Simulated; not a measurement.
**MoP (P-6m2): relaxations under a series of pressures, by script**

How does MoP (P-6m2) give way under pressure? The task is relaxations under a series of pressures, for MoP (P-6m2).

Program: an electronic-structure code through its Python package. Level of theory: DFT PBE, plane waves, PAW. These are calculated values, not measurements.

**Measured values to compare with.**

“Pressure-induced Superconductivity in the Three-component Fermion Topological Semimetal Molybdenum Phosphide”, 2017, arxiv:1710.00472 reports, for a bulk crystal of MoP at 300 K: lattice constant a 3.2259 ± 0.0003 Å; lattice constant c 3.205 ± 0.0003 Å.

How close the calculation comes is told below.

**1. The system**

It takes space group P-6m2 (No. 187, hexagonal). Conventional cell: a = 3.223 Å, b = 3.223 Å, c = 3.191 Å, α = 90.00°, β = 90.00°, γ = 120.00°. Mo (site symmetry -6m2) is surrounded by 6 P at 2.45 Å. Around P (site symmetry -6m2) lie 6 Mo at 2.45 Å.

No structure file is read: the coordinates are typed or built in the script.

**2. Script**

File compress.py:

```python
"""Cell of MoP under pressure."""

import dft
import numpy as np
import pandas as pd

def edges_and_angles(cell):
    cell = np.asarray(cell)
    a, b, c = np.linalg.norm(cell, axis=1)
    cosines = cell[1] @ cell[2] / (b * c), cell[0] @ cell[2] / (a * c), cell[0] @ cell[1] / (a * b)
    return (a, b, c, *np.degrees(np.arccos(cosines)))

xtal = (
    dft.Lattice.of([3.223, 0.0, 0.0], [-1.6115, 2.7912, 0.0], [0.0, 0.0, 3.191])
    .atom("Mo", [0.0, 0.0, 0.0])
    .atom("P", [1 / 3, 2 / 3, 0.5])
)

calc = xtal.calculation()
calc = calc.kpoints(14, 14, 12)
calc = calc.basis(41 * dft.Ry).functional(dft.Functional.PBE)
calc = calc.occupations("fermi_dirac", width=0.15)

# H = F + PV, with 1 GPa A^3 = 1/160.21766 eV
rows = []
for pressure in [0, 2, 4, 6, 8]:
    outcome = calc.relax(cell=True, pressure=pressure, force_tolerance=0.01).run(threads=1, pin="off")
    cell = outcome.lattice.cell_ang
    n_atoms = len(outcome.lattice.sites)
    volume = abs(np.linalg.det(cell)) / n_atoms
    enthalpy = outcome.report["free_energy_ev"] / n_atoms + pressure * volume / 160.21766
    rows.append((pressure, volume, enthalpy, *edges_and_angles(cell)))
    print(f"{pressure} GPa done: {volume:.4f} A^3/atom")

table = pd.DataFrame(rows, columns=["P_GPa", "V_A3_atom", "H_eV_atom", "a", "b", "c", "alpha", "beta", "gamma"])
print(table.round(4).to_string(index=False))
p, v = np.array([row[0] for row in rows], float), np.array([row[1] for row in rows])
print("mean bulk modulus between rows (GPa):", np.round(-np.diff(p) / np.diff(np.log(v)), 1))
```

**3. The input behind the calls**

The engine receives this input (first run):

```yaml
crystal:
  lattice:
    - [3.223, 0.0, 0.0]
    - [-1.6115, 2.7912, 0.0]
    - [0.0, 0.0, 3.191]
  atoms:
    - { symbol: Mo, position: [0.0, 0.0, 0.0] }
    - { symbol: P, position: [0.3333333333333333, 0.6666666666666666, 0.5] }
basis:
  ecutwfc: 557.833418042754
kpoints:
  mp_grid:
    grid: [14, 14, 12]
hamiltonian:
  xc: pbe
scf:
  occupations:
    method: fermi_dirac
    width: 0.15
relax:
  f_tol: 0.01
  cell:
    p_target: 0.0
```

**4. Launch**

Run with:

```bash
$ python compress.py
```

Standard output:

```text
0 GPa done: 14.5516 A^3/atom
2 GPa done: 14.4183 A^3/atom
4 GPa done: 14.2925 A^3/atom
6 GPa done: 14.1713 A^3/atom
8 GPa done: 14.0550 A^3/atom
 P_GPa  V_A3_atom  H_eV_atom      a      b      c  alpha  beta  gamma
     0    14.5516 -2856.5495 3.2444 3.2444 3.1927   90.0  90.0  120.0
     2    14.4183 -2856.3687 3.2323 3.2323 3.1871   90.0  90.0  120.0
     4    14.2925 -2856.1895 3.2208 3.2208 3.1820   90.0  90.0  120.0
     6    14.1713 -2856.0118 3.2096 3.2096 3.1770   90.0  90.0  120.0
     8    14.0550 -2855.8357 3.1989 3.1989 3.1720   90.0  90.0  120.0
mean bulk modulus between rows (GPa): [217.3 228.3 234.8 242.7]
```

It took 3.2 min on 1 thread of Arm Neoverse V2, shared host; peak memory 0.55 GiB.

**5. The runs side by side**

The 5 runs, in the order started:

```tsv
run	pressure asked (GPa)	energy from run 1 (meV/atom)	final volume (Å³/atom)	pressure (GPa)	SCF cycles in all	CPU time (s)
1	0	0.00	14.55	0.01	32	37
2	2	0.83	14.42	2.01	31	39
3	4	3.18	14.29	3.99	32	38
4	6	6.95	14.17	5.99	31	37
5	8	12.02	14.05	8.00	31	38
```

Energies are free energies F = E - TS of the smeared occupations. 

**6. Path of the relaxation of run 1**

Relaxation path:

```csv
step,energy from step 1 (eV/cell),largest force component (eV/Å),pressure (GPa),volume (Å³)
1,0.0000,0.0000,2.90,28.71
2,-0.0021,0.0000,-0.82,29.26
3,-0.0038,0.0000,0.02,29.10
4,-0.0038,0.0000,0.01,29.10
5,-0.0039,0.0000,0.01,29.10
```

Step 1 is the start. Step 5 repeats the geometry before it on a plane-wave basis chosen anew for that cell, so its energy need not be comparable with the rows above.

«Before» is this run's own start.

|  | before | after | change |
| --- | --- | --- | --- |
| a (Å) | 3.223 | 3.244 | +0.7 % |
| b (Å) | 3.223 | 3.244 | +0.7 % |
| c (Å) | 3.191 | 3.193 | +0.1 % |
| volume (Å³/atom) | 14.35 | 14.55 | +1.4 % |
| shortest distance (Å) | 2.451 | 2.461 | +0.4 % |
| space group (0.01 Å) | P-6m2 | P-6m2 | same |

Forces and stress were held to the start's 12 operations: a distortion of lower symmetry was not tested.

**7. The relaxation of run 5, step by step**

Relaxation path:

```csv
step,E - E(step 1) (eV/cell),largest force component (eV/Å),pressure (GPa),volume (Å³)
1,0.0000,0.0000,2.90,28.71
2,0.0341,0.0000,9.96,27.87
3,0.0199,0.0000,8.02,28.12
4,0.0202,0.0000,8.00,28.11
5,0.0202,0.0000,8.00,28.11
```

Step 1 is the start. Step 5 repeats the geometry before it on a plane-wave basis chosen anew for that cell, so its energy need not be comparable with the rows above.

«Before» is this run's own start.

|  | before | after | change |
| --- | --- | --- | --- |
| a (Å) | 3.223 | 3.199 | -0.7 % |
| b (Å) | 3.223 | 3.199 | -0.7 % |
| c (Å) | 3.191 | 3.172 | -0.6 % |
| volume (Å³/atom) | 14.35 | 14.05 | -2.1 % |
| shortest distance (Å) | 2.451 | 2.434 | -0.7 % |
| space group (0.01 Å) | P-6m2 | P-6m2 | same |

Forces and stress were held to the start's 12 operations: a distortion of lower symmetry was not tested.

Under a set pressure the enthalpy E + pV is minimised, so E itself may rise.

**8. Outcome**

| quantity | value |
| --- | --- |
| bulk modulus between neighbouring pressures | 217.3 to 242.7 GPa |
| runs compared | 5 |
| range of energy | 12.02 meV/atom |

The crystal stiffens as it is compressed. The volume falls from 14.55 Å³ an atom at 0 GPa to 14.05 at 8 GPa, by 3.4 %. Between 0 and 2 GPa, -V dP/dV is about 217 GPa, a mean over that step. Against the measured lattice constant a of MoP, 3.2259 Å (300 K; “Pressure-induced Superconductivity in the Three-component Fermion Topological Semimetal Molybdenum Phosphide”, 2017, arxiv:1710.00472), the calculated 3.244 Å is off by +0.6 %. A measured lattice constant c of MoP is 3.205 Å (300 K; “Pressure-induced Superconductivity in the Three-component Fermion Topological Semimetal Molybdenum Phosphide”, 2017, arxiv:1710.00472); the calculated 3.193 Å misses it by -0.4 %. That is the cell relaxed with PBE, without thermal expansion or zero-point motion. In run 1, over 3 moves the cell grew by 1.4 % in volume, and the space group stayed P-6m2. In run 5, the volume shrank by 2.1 % over 3 moves under the 8 GPa asked, and the space group stayed P-6m2. Reading the output:
- At a fixed pressure a relaxation lowers the enthalpy F + PV, while F alone can rise.
- A Fermi-Dirac width this large means warm electrons, whose thermal share enters the free energy.
- Symmetry holds the cell in this phase, so another phase that may be stable under pressure is not reached.
